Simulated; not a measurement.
BW2:

```
W B
1.0
    -2.78400    2.78400    2.37200
     2.78400   -2.78400    2.37200
     2.78400    2.78400   -2.37200
W B
4 2
Cartesian
  0.9421 1.8419 2.3720
  1.8419 -0.9421 2.3720
  1.8419 0.9421 0.0000
  0.9421 3.7261 0.0000
  0.0000 0.0000 3.5580
  0.0000 0.0000 1.1860
```

Base run:

- Program: an electronic-structure code
- Functional: r2SCAN
- Potentials or basis: all-electron LAPW, scalar-relativistic
- Cutoff: 284 eV (chosen from the basis error)
- Basis error allowed: 0.002 eV/atom
- k mesh: 7 × 7 × 7
- Occupations: fermi-dirac, width 0.05 eV
- Spin: no spin polarisation

Its results: pressure 0.1 GPa; largest force 0.096 eV/Å.

Q: The run is repeated on the same cell with these changes: functional from r2SCAN to LDA. What comes out?

A: Pressure -9.3 GPa; largest force 0.145 eV/Å.

Wall times with 6 atoms in the input: r2SCAN band structure, 25 s; LDA band structure, 26 s. They ran on 4 threads of Intel Xeon 6975P-C (Granite Rapids). This isn't a like-for-like benchmark. The hosts were shared with other jobs. The program was a development build.
